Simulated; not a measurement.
TaSe2:

```
Ta Se
1.0
     3.50985    0.00000    0.00000
    -1.75492    3.03962    0.00000
     0.00000    0.00000    6.59960
Ta Se
1 2
Direct
  0.00000 0.00000 0.00000
  0.33333 0.66667 0.24661
  0.66667 0.33333 0.75339
```

The cell is a database's computed one.

A run of the program on this cell left the log below. Logs are shortened: lines on timing, memory, paths and dates and some standing lists are left out, and cuts for length are marked.

```text
Warning: RAYON_NUM_THREADS=2 ignored (pool sized by the plan → 2); use --threads N
Engine: dft, x86_64-unknown-linux-gnu
Pseudopotentials: kind: paw
Pseudopotential: Ta, paw, valence charge 13, recommended cutoff 420 eV (normal), Ta.paw
Pseudopotential: Se, paw, valence charge 16, recommended cutoff 420 eV (normal), Se.paw
Functional definition: PBE
  parameter kappa = 0.804
  parameter beta = 0.06672455060314922
  exchange = pbe_x(kappa = kappa, mu = beta*pi^2/3)
  correlation = pbe_c(beta = beta)
Crystal: 3 atoms, lattice volume = 70.408 Å³
Basis set: ecut = 420 eV, 1349 PW (Γ), exchange–correlation on 48×48×90 points (8 copies of the dense FFT grid, shifted against one another)
Bands: 27, of which v1, the nominal top of the filled ones, is band 23 counted from 1 (22 counted from 0)
Symmetry: 12 space group operations
k-points: 44 of 147 (irreducible under 2 space group operations, time reversal used)
Non-local potential: Ta, projectors of the file, l = 0: 3, l = 1: 2, l = 2: 2, l = 3: 1
Non-local potential: Se, projectors of the file, l = 0: 2, l = 1: 2, l = 2: 3, l = 3: 1
PAW form: soft (Blöchl's): semilocal exchange-correlation on the pseudo side does not see the compensation charge
PAW one-centre angular grid: Ta, 590 points (default); XC on 64 Gauss nodes
PAW one-centre angular grid: Se, 590 points (default); XC on 64 Gauss nodes
Initial density: superposition of atomic densities (neutral atoms: chi_scale 0, normalization atom), corrected by the library's trained network
Initial wavefunctions: pseudopotential atomic-orbital guess
Functional: x = pbe(κ = 0.804, μ = 0.2195149727645171), c = pbe(β = 0.06672455060314922)
SCF iter   1: F=—  HF=-20872.774950 eV  |F-HF|=—  |Δ(HF+E_count)|=         —  Δρ=2.14e-3  dr2=2.90e-3  ethr=1.77e-3  ⟨swp⟩=5.8  Hψ=4904  notcnv=0
preconditioner: auto → LDOS  [metal: Δε(μ)=0.098 eV  Ē_g=8.248 eV  σ=0.050 eV  W_gap=0.39  n_scr=22 (ndim 8)  ℏωp=18.2 eV  f_vac=0.097  D(μ)=2.27/eV (n_scr^D=22)  β→1.0]
SCF iter   2: F=—  HF=-20872.775784 eV  |F-HF|=—  |Δ(HF+E_count)|=   8.35e-4  Δρ=7.37e-4  dr2=4.70e-4  ethr=6.45e-6  ⟨swp⟩=2.2  Hψ=2560  notcnv=0
SCF iter   3: F=—  HF=-20872.775726 eV  |F-HF|=—  |Δ(HF+E_count)|=   5.80e-5  Δρ=1.52e-4  dr2=2.78e-5  ethr=1.04e-6  ⟨swp⟩=2.0  Hψ=1527  notcnv=0
SCF iter   4: F=—  HF=-20872.775731 eV  |F-HF|=—  |Δ(HF+E_count)|=   4.72e-6  Δρ=4.40e-5  dr2=1.39e-6  ethr=6.17e-8  ⟨swp⟩=2.0  Hψ=1554  notcnv=0
SCF iter   5: F=—  HF=-20872.775731 eV  |F-HF|=—  |Δ(HF+E_count)|=   2.60e-7  Δρ=1.28e-5  dr2=2.15e-7  ethr=3.09e-9  ⟨swp⟩=2.0  Hψ=2141  notcnv=0
SCF iter   6: F=—  HF=-20872.775731 eV  |F-HF|=—  |Δ(HF+E_count)|=   2.24e-9  Δρ=3.03e-6  dr2=9.37e-9  ethr=4.78e-10  ⟨swp⟩=2.0  Hψ=2139  notcnv=0
SCF iter   7: F=—  HF=-20872.775731 eV  |F-HF|=—  |Δ(HF+E_count)|=   1.55e-9  Δρ=9.75e-7  dr2=7.82e-10  ethr=2.08e-11  ⟨swp⟩=3.0  Hψ=2119  notcnv=0
SCF iter   8: F=—  HF=-20872.775731 eV  |F-HF|=—  |Δ(HF+E_count)|=  7.28e-12  Δρ=3.02e-7  dr2=7.16e-11  ethr=1.74e-12  ⟨swp⟩=3.0  Hψ=2241  notcnv=0
SCF iter   9: F=-20872.775731 eV  HF=-20872.775731 eV  |F-HF|=1.09e-11  |Δ(HF+E_count)|=  2.91e-11  Δρ=5.50e-8  dr2=2.01e-12  ethr=1.00e-12  ⟨swp⟩=6.0  Hψ=5180  notcnv=0
SCF 1 converged in 9 iterations: F = -20872.775731 eV  dr2 = 2.01e-12
  greatest PAW one-centre occupation: 1.000 electrons in one spin orbital (limit 2), on the Se atom at site 2 (counted from 0), in its partial waves of l = 2
DFPT response loops at Γ: preconditioner auto → Kerker (q_TF=auto, 2.532 Å⁻¹) (partly filled bands, converged f_vac=0.099); β = 1.00, the filter's whole step (`scf.mixing.beta` (0.50) is not read by the response loops under this deck's `scf.mixing.preconditioner`; to damp them name `kerker` or `kerker_dos`, under which they read `scf.mixing.beta`, and type it under 1.00, their step now; both keys bind the ground state too); Broyden in place of MSR1
SCF converged after 9 iterations
Free energy (F): -20872.775731 eV
Harris-Foulkes:  -20872.775731 eV  (|F-HF|=1.09e-11)
Internal energy: -20872.756689 eV  (E = F + TS)
E sigma→0 (E₀):  -20872.766210 eV
Entropy (-TS):   -0.019041 eV (-6.347 meV/atom)
Fermi energy:    10.768806 eV
--- Per-component energies (eV) ---
  E_band       = -919.660996
  E_kinetic    = 602.801583
  E_local      = -5997.504433  (includes V_loc(G=0)·N_el)
  E_nonlocal   = -1177.413831
  E_hartree    = 2864.063146
  E_xc         = -427.265390
  E_vxc        = -400.909160  (∫ρ·V_xc dr)
  E_paw        = -12218.949780  (= ΣΔE_a)
  E_vpaw       = 325.239523  (= ΣTr[D̂ρ^β])
  E_aug_tail   = -0.000995  (compensation charges beyond the density's cutoff)
  E_ewald      = -4518.486989
  E_smearing   = -0.019041  (= −TS)
  E_closure    = 0.000000  (closes the sum)
  Σ components = -20872.775731   (vs F -20872.775731, Δ=0.00e0)
--- Band table (eV; the first three rows and the last of 44) ---
  k-point 0: bands = ["-58.0926", "-37.0699", "-37.0699", "-37.0695", "-37.0695", "-37.0606", "-37.0606", "-37.0602", "-37.0602", "-37.0553", "-37.0549", "-24.5578", "-24.5578", "-24.5181", "-3.9391", "-2.5822", "4.3746", "7.4874", "7.4874", "9.3990", "10.5785", "10.5785", "10.6801", "10.8737", "10.8737", "14.5979", "14.5979"]
  k-point 1: bands = ["-58.0926", "-37.0700", "-37.0700", "-37.0695", "-37.0695", "-37.0605", "-37.0605", "-37.0602", "-37.0602", "-37.0552", "-37.0550", "-24.5578", "-24.5578", "-24.5181", "-3.8255", "-2.7707", "4.9451", "7.5016", "7.5016", "7.9798", "10.5097", "10.5097", "10.8664", "10.8664", "11.3224", "14.7642", "14.7642"]
  k-point 2: bands = ["-58.0914", "-37.0698", "-37.0697", "-37.0696", "-37.0693", "-37.0607", "-37.0605", "-37.0603", "-37.0601", "-37.0551", "-37.0548", "-24.5911", "-24.5654", "-24.5111", "-3.6852", "-2.5291", "4.7171", "6.9043", "7.5980", "8.6146", "9.5600", "9.6193", "10.5898", "11.5057", "11.7976", "14.0559", "14.5621"]
  k-point 43: bands = ["-58.0871", "-37.0701", "-37.0692", "-37.0689", "-37.0686", "-37.0609", "-37.0605", "-37.0603", "-37.0600", "-37.0543", "-37.0542", "-24.6962", "-24.6076", "-24.4852", "-2.5022", "-2.3811", "5.3017", "5.8812", "6.9924", "7.2042", "7.8663", "8.2272", "10.9842", "11.8325", "13.0730", "14.0758", "15.5126"]
--- Phonons (Γ-DFPT): 4 representative perturbations + reference, on 44 of 147 k-points (Σ response iterations 12) ---
  k mesh reduced under 2 symmetry operations, with k and −k counted as one. Each operation leaves every solved perturbation unchanged. A smaller set is not used because it would not reduce the number of displacements times k-points to solve
  ASR residual: 1.004e-4 → 0.000e0 eV/Å²; symmetrization residual: 2.416e-5 eV/Å²
  ASR residual per site (eV/Å²): 1.00e-4 4.36e-5 4.36e-5
  Γ frequencies (cm⁻¹): 0.00 0.00 0.00 88.62 88.62 152.53 152.53 214.38 261.51
  non-analytic LO–TO correction: not included (Born effective charges unavailable; polar crystals: no LO–TO splitting at Γ)
```

Question: Write the input and the command behind it.

Answer: Phonons with PBE, no spin polarisation. The files as run (others can give the same):

input.yaml
```yaml
crystal:
  lattice:
    - [3.5098476785, 0.0, 0.0]
    - [-1.7549238393, 3.039617253, 0.0]
    - [0.0, 0.0, 6.59959885]
  atoms:
    - { symbol: Ta, position: [0.0, 0.0, 0.0] }
    - { symbol: Se, position: [0.3333333333, 0.6666666667, 0.24660727] }
    - { symbol: Se, position: [0.6666666667, 0.3333333333, 0.75339273] }
hamiltonian:
  xc: pbe
  pseudopotentials: { kind: paw }
kpoints:
  mp_grid: { grid: [7, 7, 3] }
scf:
  occupations: { method: fermi_dirac, width: 0.05 }
phonons:
  method: dfpt
```

Potentials or basis: built-in PAW.
Run with:
```sh
$ dft run input.yaml --threads 2 --pin off --max-ram 5632MiB --backend cpu --events-out ev --progress --plain --runs-dir out
```

Time and hardware: a run of the PBE phonon calculation behind this took 36 s of wall time on 2 threads of Intel Xeon at 2.5 GHz (Skylake/Cascade Lake), with a peak memory of 0.61 GiB. The host was shared, and the program was a development build.
